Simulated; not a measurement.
# Levels at Γ against strain in Li$_{2}$Se

```
CELL_PARAMETERS angstrom
0.00000 3.00250 3.00250
3.00250 0.00000 3.00250
3.00250 3.00250 0.00000
ATOMIC_POSITIONS crystal
Li 0.25000 0.25000 0.25000
Li 0.75000 0.75000 0.75000
Se 0.00000 0.00000 0.00000
```

Atoms are numbered in the order listed.

The cell comes from COD entry 1011373, which wasn't checked; take it as a given geometry.

These are results of an electronic-structure code, DFT, LDA, all-electron LAPW, scalar-relativistic, not measurements.

Sampling and basis: a Γ-centred 9×9×9 k mesh, Fermi–Dirac smearing of 0.03 eV, basis error target 1 meV/atom, no spin polarisation.

The strain is applied along the Cartesian axes of the cell as listed (γ is the engineering shear, twice εxy = εyz = εzx). Fractional coordinates are held (clamped ions).

Only quantities that a quadratic follows smoothly over the whole series are listed; rougher ones are left out.

```csv
γ,singlet less doublet of the top filled triplet at Γ (eV)
-0.0200,0.071
-0.0100,0.037
0.0000,0.000
0.0200,-0.084
```

(1) Fit the series and give the slopes at zero strain.

(2) One run, at γ = 0.0100, is withheld. Predict its row.

Results:

(1) Least-squares fits y = p0 + p1 x + p2 x² to the rows give singlet less doublet of the top filled triplet at Γ (eV): p1 = -3.87, p2 = -16. These are clamped-ion slopes; letting the atoms relax inside the sheared cell changes them.

(2) The fits give -0.040; the run gave -0.040.

Timing: 5 timed runs behind this (inputs of 3 atoms) took 6.8 to 12 s of wall time each (median 7 s), on one thread of Arm Neoverse V2 or Intel Xeon 6975P-C (Granite Rapids). Launch command: `dft run input.yaml --threads 1 --pin off --max-ram 4096MiB --backend cpu --events-out ev --progress --plain --runs-dir out`. The hosts were shared, and the program was a development build.
